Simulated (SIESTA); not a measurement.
The system is TiS.

```
Ti S
1.0
     3.26717    0.00000    0.00000
    -1.63359    2.82945    0.00000
     0.00000    0.00000    3.21706
Ti S
1 1
Direct
  0.66667 0.33333 0.00000
  0.00000 0.00000 0.50000
```

The cell comes from a database or a generator and needn't be the stable form of this composition.

```yaml
Program: SIESTA 5.4.2
Task: relaxation of cell and atoms
Functional: WC
Potentials_or_basis: PseudoDojo 0.4 standard (PBEsol files)
Basis: DZ (energy shift 0.02 Ry)
Grid_cutoff: 800 Ry
Energy_shift: 0.02 Ry
k_mesh: 9 × 9 × 8, shifted
Occupations: fermi-dirac, width 0.05 eV
Spin: no spin polarisation
```

At the start: pressure -15.3 GPa; volume 14.87 Å³/atom.

Question: Where does the relaxation end?

Answer: Over 8 steps the energy falls by 70.9 meV/atom and the volume is 13.55 Å³/atom (-8.9 %); space group P-6m2 (No. 187, to 0.05 Å).

The path:
```
step  energy change (eV)  largest force (eV/Å)  pressure (GPa)  volume (Å³)
   1              0.0000                0.0015          -15.35        29.74
   2             -0.0735                0.0014          -10.63        28.85
   3             -0.1326                0.0017            1.23        27.07
   4             -0.1344                0.0011            0.20        27.19
   5             -0.1380                0.0003           -1.07        27.31
   6             -0.1408                0.0008           -1.04        27.26
   7             -0.1416                0.0008           -0.51        27.15
   8             -0.1418                0.0003           -0.06        27.10
```

Final structure:
```
CELL_PARAMETERS angstrom
3.12483 0.00047 0.00000
-1.56201 2.70642 0.00000
0.00000 0.00000 3.20420
ATOMIC_POSITIONS crystal
Ti 0.66662 0.33338 0.00000
S 0.00004 0.99996 0.50000
```

Caveat: the basis has no polarisation orbitals; semicore shells carry a single zeta, which can move pressures by several GPa and volumes by a few percent; the potentials were made for another functional, which shifts forces and pressure; the basis of atomic orbitals isn't converged, which shifts pressures, moduli and gaps.

Timing: the WC cell relaxation behind this (2 atoms in its input) took 58 s on one thread of Arm Neoverse V2. The host was shared with other jobs.
